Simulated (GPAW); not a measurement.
# HfS2 (P-3m1) in GPAW: further runs

Aim: see how the results for HfS2 move with the level of theory and the settings. Levels: PBE, LDA, PBEsol. Tasks: band structure.

Program: GPAW 26.7.0. These are calculated values, not measurements. Logs are shortened: lines on timing, memory, paths and dates and some standing lists are left out, and cuts for length are marked. The log counts tension as positive stress, the text compression.

**The experiment to reproduce.**

“Stress-Tuned Optical Transitions in Layered 1T-MX2 (M= Hf, Zr, Sn; X= S, Se) Crystals”, 2022, arxiv:2210.12074 quotes, for a bulk crystal of HfS2: band gap 1.96 eV (indirect).

From “Stress-Tuned Optical Transitions in Layered 1T-MX2 (M=Hf, Zr, Sn; X=S, Se) Crystals”, 2022, pmc:9565717, for a bulk crystal of HfS2: band gap 1.96 eV (indirect).

How close the calculation comes is told below.

**1. The structure**

Symmetry: P-3m1, No. 164, trigonal system. The conventional cell has a = 3.640 Å, b = 3.640 Å, c = 6.056 Å, α = 90.00°, β = 90.00°, γ = 120.00°. Around Hf (site symmetry -3m) lie 6 S at 2.54 Å. Around S (site symmetry 3m) lie 3 Hf at 2.54 Å.

The cell is a database's computed one.

**2. Band structure, PBE**

run.py reads:

```python
from ase.dft.bandgap import bandgap
from ase.io import read, write
from ase.units import Bohr, GPa
from gpaw import GPAW, PW
from gpaw.elf import elf_from_dft_calculation

atoms = read('POSCAR')

calc = GPAW(mode=PW(600),
            xc='PBE',
            kpts={'size': (8, 8, 5), 'gamma': True},
            occupations={'name': 'fermi-dirac', 'width': 0.05},
            nbands=24,
            convergence={'density': 1e-05, 'energy': 1e-05},
            maxiter=150,
            txt='gpaw.txt')
atoms.calc = calc
energy = atoms.get_potential_energy()
forces = atoms.get_forces()
stress = atoms.get_stress()
calc.write('gs.gpw')
write('result.traj', atoms)
print(f'Energy: {energy:.6f} eV')
print('Forces (eV/A):')
print(forces.round(4))
print('Stress (GPa):', (stress / GPa).round(3))
print('Fermi level:', round(calc.get_fermi_level(), 4), 'eV')
print(f'Gap: {bandgap(calc)[0]:.4f} eV, direct: {bandgap(calc, direct=True)[0]:.4f} eV')

# fields on the real-space grid
write('density.cube', atoms, data=calc.get_pseudo_density() * Bohr**3)
write('potential.cube', atoms, data=calc.get_electrostatic_potential())
write('elf.cube', atoms, data=elf_from_dft_calculation(calc).data)

path = atoms.cell.bandpath('GMKGALHA,LM,KH', npoints=60, eps=1e-4)
bs_calc = calc.fixed_density(kpts=path, symmetry='off', nbands=38,
                             convergence={'bands': 'CBM+6.0', 'eigenstates': 1e-6}, txt='bands.txt')
bs = bs_calc.band_structure()
bs.write('bs.json')
print(f'Gap on the path: {bandgap(bs_calc)[0]:.4f} eV')
```

POSCAR reads:

```
HfS2
1.0
    3.6396641800      0.0000000000      0.0000000000
   -1.8198320900      3.1520416411      0.0000000000
    0.0000000000      0.0000000000      6.0555624700
Hf S
1 2
Direct
    0.0000000000      0.0000000000      0.0000000000
    0.3333333333      0.6666666667      0.2360479500
    0.6666666667      0.3333333333      0.7639520500
```

Potentials or basis: GPAW PAW data sets (gpaw-data 1.2.1), pw.

Run with:

```
$ OMP_NUM_THREADS=1 python run.py
```

gpaw.txt:

```text
__  _  _
 | _ |_)|_||  |
 |__||  | ||/\| - 26.7.0

Input parameters:
  mode=PW(ecut=600.0),
  convergence={'density': 1e-05, 'energy': 1e-05},
  kpts=MonkhorstPack(size=(8, 8, 5), gamma=True),
  maxiter=150,
  nbands=24,
  occupations=Occupations(name='fermi-dirac', width=0.05),
  xc=XC(name='PBE')

Diagonalizing LCAO Hamiltonian
Converting LCAO to pw mode

            S

        S

       Hf

Atoms  # Å, Bohr magnetons
|   | symbol |         x |        y |        z |    initial magnetic moments |
|---|--------|-----------|----------|----------|-----------------------------|
| 0 |     Hf |  0.000000 | 0.000000 | 0.000000 | ( 0.0000,  0.0000,  0.0000) |
| 1 |      S | -0.000000 | 2.101361 | 1.429403 | ( 0.0000,  0.0000,  0.0000) |
| 2 |      S |  1.819832 | 1.050681 | 4.626159 | ( 0.0000,  0.0000,  0.0000) |

Unit cell  # Å
| periodic |         x |        y |        z |  lengths |     angles |
|----------|-----------|----------|----------|----------|------------|
|      yes |  3.639664 | 0.000000 | 0.000000 | 3.639664 |  90.000000 |
|      yes | -1.819832 | 3.152042 | 0.000000 | 3.639664 |  90.000000 |
|      yes |  0.000000 | 0.000000 | 6.055562 | 6.055562 | 120.000000 |

Number of symmetries: 12
Symmetry operations  # r_c * U_cc + t_c -> r_c
|    | kind |            matrix            |
|----|------|------------------------------|
|  0 |  σ   |  1, 1, 0,  0,-1, 0,  0, 0, 1 |
|  1 |  S6  |  1, 1, 0, -1, 0, 0,  0, 0,-1 |
|  2 |  E   |  1, 0, 0,  0, 1, 0,  0, 0, 1 |
|  3 |  C2  |  1, 0, 0, -1,-1, 0,  0, 0,-1 |
|  4 |  C2  |  0, 1, 0,  1, 0, 0,  0, 0,-1 |
|  5 |  C3  |  0, 1, 0, -1,-1, 0,  0, 0, 1 |
|  6 |  S6  |  0,-1, 0,  1, 1, 0,  0, 0,-1 |
|  7 |  σ   |  0,-1, 0, -1, 0, 0,  0, 0, 1 |
|  8 |  σ   | -1, 0, 0,  1, 1, 0,  0, 0, 1 |
|  9 |  i   | -1, 0, 0,  0,-1, 0,  0, 0,-1 |
| 10 |  C3  | -1,-1, 0,  1, 0, 0,  0, 0, 1 |
| 11 |  C2  | -1,-1, 0,  0, 1, 0,  0, 0,-1 |

BZ-sampling:
  Number of BZ points: 320
  Number of IBZ points: 40

  Monkhorst-Pack size: [8, 8, 5]
  Monkhorst-Pack shift: [0.0625, 0.0625, 0.0]

K-points  # in reciprocal-cell coordinates
|     |                                coordinates |     weight |
|-----|--------------------------------------------|------------|
|   0 | (  0.00000000,   0.00000000,   0.00000000) | 0.00312500 |
|   1 | (  0.00000000,   0.00000000,   0.20000000) | 0.00625000 |
|   2 | (  0.00000000,   0.00000000,   0.40000000) | 0.00625000 |
|   3 | (  0.12500000,   0.00000000,  -0.40000000) | 0.01875000 |
|   4 | (  0.12500000,   0.00000000,  -0.20000000) | 0.01875000 |
|   5 | (  0.12500000,   0.00000000,   0.00000000) | 0.01875000 |
|   6 | (  0.12500000,   0.00000000,   0.20000000) | 0.01875000 |
|   7 | (  0.12500000,   0.00000000,   0.40000000) | 0.01875000 |
|   8 | (  0.25000000,  -0.12500000,   0.00000000) | 0.01875000 |
|   9 | (  0.25000000,  -0.12500000,   0.20000000) | 0.03750000 |
| ... |                                            |            |
|  39 | (  0.50000000,   0.50000000,   0.40000000) | 0.01875000 |

Plane wave coefficients: 2346
Cutoff: 600.0 eV

Spin-components: 1 (collinear spins)
Bands:           24
Projectors:      16
Spin-degeneracy: 2
Datatype:        complex128

Parallelization:
  kpt:    1
  domain: 1
  band:   1

Density:
  Valence electrons: 24.0
  Components: 1
  Grid points: [21 21 35]
  Charge: 0.0  # |e|

Potential:
  Grid points: [21 21 35]

species:
  Hf:
    name:    Hafnium
    Z:       72.0
    valence: 12
    core:    60
    charge:  0.0  # [|e|]
    compensation charges:
      type: gauss
      rc: 0.41  # [Å]
      lmax: 2
    cutoffs:
      filter: 2.36  # [Å]
      core: 4.02  # [Å]
    projectors
    | kind |    occ | energy [eV] | rcut [Å] |
    |------|--------|-------------|----------|
    |   5s |  2.000 |     -66.831 |    1.397 |
    |   6s |  2.000 |      -5.097 |    1.397 |
    |   5p |  6.000 |     -35.599 |    1.307 |
    |   6p |  0.000 |      -1.401 |    1.307 |
    |   5d |  2.000 |      -2.699 |    1.334 |
    |    d |        |      24.513 |    1.334 |

    Using partial waves for Hf as LCAO basis

  S:
    name:    Sulfur
    Z:       16.0
    valence: 6
    core:    10
    charge:  0.0  # [|e|]
    compensation charges:
      type: gauss
      rc: 0.24  # [Å]
      lmax: 2
    cutoffs:
      filter: 1.77  # [Å]
      core: 1.66  # [Å]
    projectors
    | kind |    occ | energy [eV] | rcut [Å] |
    |------|--------|-------------|----------|
    |   3s |  2.000 |     -17.254 |    0.974 |
    |   3p |  4.000 |      -7.008 |    0.979 |
    |    s |        |       9.957 |    0.974 |
    |    p |        |      20.203 |    0.979 |
    |    d |        |       0.000 |    0.900 |

    Using partial waves for S as LCAO basis

Reference energy: -431601.355070  # eV

eigensolver:
  PPCG
  Converge bands: occupied
  niter=2

density mixing:
  MSR1-Mixer
  Pratt-step length: 0.05
  Maximum mixing coefficient: 0.75
  Old densities: 10
  SVD Regularization: 0.005
  Good broyden scale: 1.0
  Trust region scale: 1.0
  Backstep threshold: 4.0
  History deletion threshold: 6.0
  Fourier metric: weight=20.0, sigma=0.015

occupation numbers:
  Fermi-Dirac:
    width: 0.0500  # eV

poisson solver:
  ecut: 4800.0  # eV

xc functional:
  name: PBE with 2 nearest neighbor stencil

convergence criteria:
- Maximum integral of absolute [dens]ity change: 1e-05 electrons / valence electron
- Maximum [total energy] change in last 3 cyles: 1e-05 eV / valence electron
- Maximum integral of absolute [eigenst]ate change: 4e-08 eV^2 / valence electron
maximum number of iterations: 150

SCF iterations
|iter     | |      energy | eigst |  dens |
|---------|-|-------------|-------|-------|
|iter:   1| |  -21.241176 | -0.04 |       |
|iter:   2| |  -21.053524 | -1.89 | -1.01 |
|iter:   3| |  -20.428581 | -1.32 | -1.06 |
|iter:   4| |  -20.427257 | -2.52 | -1.58 |
|iter:   5| |  -20.423859 | -3.32 | -1.83 |
|iter:   6| |  -20.423391 | -3.68 | -2.08 |
|iter:   7| |  -20.423401 | -5.48 | -3.31 |
|iter:   8| |  -20.423403c| -6.80 | -3.72 |
|iter:   9| |  -20.423403c| -8.12c| -4.62 |
|iter:  10| |  -20.423403c| -9.02c| -5.47c|

Converged in 10 steps
Energy contributions relative to reference atoms: (reference = -431601.355070)

Energy contributions:
  Kinetic:          22.208102
  Coulomb:         -24.616961
  Zero:             -0.207646
  External:          0.000000
  Xc:              -17.806898
  Entropy:          -0.000000
  Spinorbit:         0.000000
  ----------------------------
  Free energy:     -20.423404
  Extrapolated:    -20.423403

dipole moment: (-6.613672, -11.455216, -22.007253)  # |e|*Ang

Fermi level: 5.420
Eigenvalues  # (at kpt = [0.000, 0.000, 0.000])
| band index |      eig [eV] | occ [0-2] |
|------------|---------------|-----------|
|          0 |       -57.053 |     2.000 |
|        ... |               |           |
|          4 |        -8.172 |     2.000 |
|          5 |        -6.530 |     2.000 |
|          6 |         0.288 |     2.000 |
|          7 |         2.074 |     2.000 |
|          8 |         2.074 |     2.000 |
|          9 |         4.754 |     2.000 |
[... 8 lines left out ...]
|         18 |        10.716 |     0.000 |
|         19 |        14.416 |     0.000 |
|        ... |               |           |
|         23 |        18.950 |     0.000 |

Gap: 1.212 eV
Transition (v -> c):
  (s=0, k=5, n=11, [0.12, 0.00, 0.00]) -> (s=0, k=39, n=12, [0.50, 0.50, 0.40])
Direct/indirect transitions are different
Direct gap: 1.924 eV
Transition at: (s=0, k=12, n=11, [0.25, 0.00, -0.20])

Forces  # eV/Ang
|       x |       y |        z |
|---------|---------|----------|
| 0.00000 | 0.00000 |  0.00000 |  # Hf   0
| 0.00000 | 0.00000 |  0.24392 |  # S    1
| 0.00000 | 0.00000 | -0.24392 |  # S    2

Stress tensor  # eV/Ang^3
|         x |         y |         z |
|-----------|-----------|-----------|
| -0.010806 |  0.000000 |  0.000000 |
|  0.000000 | -0.010806 | -0.000000 |
|  0.000000 | -0.000000 | -0.015949 |

# Writing to gs.gpw (mode='')
```

Run time: 79 s. Hardware: 1 thread of Arm Neoverse V2, shared host; peak memory 0.34 GiB.

What came out:

| Property | Result |
| --- | --- |
| Free energy | -20.4234 eV |
| Pressure | 2.0 GPa |
| Largest force | 0.244 eV/Å |
| Band gap on the k mesh | 1.21 eV, indirect (least direct gap 1.92 eV) |
| Band gap along the path | 1.19 eV, indirect (least direct gap 1.98 eV) |

Forces in eV/Å, atoms in the order of the input:
```
Hf   0.000  0.000  0.000
S    0.000  0.000  0.244
S    0.000  0.000 -0.244
```

Levels at the corners of the path, in eV from the valence-band top:
| point | band 10 | band 11 | band 12 | band 13 | band 14 | band 15 |
| --- | --- | --- | --- | --- | --- | --- |
| Γ | -0.06 | -0.04 | -0.04 | 2.02 | 2.02 | 2.71 |
| M | -2.38 | -1.74 | -1.24 | 1.33 | 4.05 | 4.07 |
| K | -2.02 | -2.02 | -1.62 | 2.62 | 3.74 | 3.74 |
| Γ | -0.06 | -0.04 | -0.04 | 2.02 | 2.02 | 2.71 |
| A | -1.60 | -0.13 | -0.13 | 1.99 | 1.99 | 2.96 |
| L | -2.26 | -1.07 | -0.90 | 1.19 | 4.04 | 4.10 |
| H | -2.02 | -1.75 | -1.75 | 2.78 | 3.45 | 3.45 |
| A | -1.60 | -0.13 | -0.13 | 1.99 | 1.99 | 2.96 |
| L | -2.26 | -1.07 | -0.90 | 1.19 | 4.04 | 4.10 |
| M | -2.38 | -1.74 | -1.24 | 1.33 | 4.05 | 4.07 |
| K | -2.02 | -2.02 | -1.62 | 2.62 | 3.74 | 3.74 |
| H | -2.02 | -1.75 | -1.75 | 2.78 | 3.45 | 3.45 |

Caveat: spin-orbit coupling is left out, which moves the levels of the heavy elements; this functional lacks dispersion, which binds the layers, so the pressure and a relaxed spacing across them are unreliable.

[end of part 1 of 3]
